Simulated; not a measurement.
Runs of the program on AlAs. Symmetry: F-43m, No. 216, cubic system. Conventional cell: a = 5.661 Å, b = 5.661 Å, c = 5.661 Å, α = 90.00°, β = 90.00°, γ = 90.00°. As (site symmetry -43m) is surrounded by 4 Al at 2.45 Å. Al (site symmetry -43m) is surrounded by 4 As at 2.45 Å.

| task | level | spin | cell | k mesh | points for each segment of the path | gap on the mesh (eV) | pressure (GPa) | relaxed volume (Å³/atom) |
| --- | --- | --- | --- | --- | --- | --- | --- | --- |
| relaxation of cell and atoms | PBEsol | off | relaxed | 8 × 8 × 8 | - | 1.34 | 0.0 | 22.84 |
| relaxation of cell and atoms | LDA | off | relaxed | 8 × 8 × 8 | - | 1.32 | 0.0 | (a) |
| band structure | PBEsol | off | as given | 8 × 8 × 8 | 14 | (b) | 0.5 | - |
| band structure | LDA | SOC, no magnetisation | as given | 6 × 6 × 6 | 14 | (c) | -1.2 | - |

Alike in all rows: potentials or basis built-in PAW; cutoff (eV) 420; smearing fermi-dirac 0.05 eV.

Fill in the values left out.

(a) 22.30; (b) 1.33; (c) 1.24.

Caveats: the PAW data sets come from PBE, with cores solved anew for the run's functional, which leaves a small shift of forces and pressure; the plane-wave basis is chosen anew once the cell has moved, so the energies of steps on either side of that aren't comparable (some runs).

A k mesh can miss the band edges, and rows without SOC leave out spin-orbit coupling on As.

Wall-clock times with 2 atoms in the input: PBEsol band structure, 9.4 s; PBEsol cell relaxation, 15 s; LDA cell relaxation, 16 s; LDA band structure with spin-orbit coupling, 24 s. They ran on 2 threads of Intel Xeon at 2.5 GHz (Skylake/Cascade Lake). The times give a sense of scale, and aren't a controlled comparison. The hosts were shared, so the times are rough. The program was a development build.
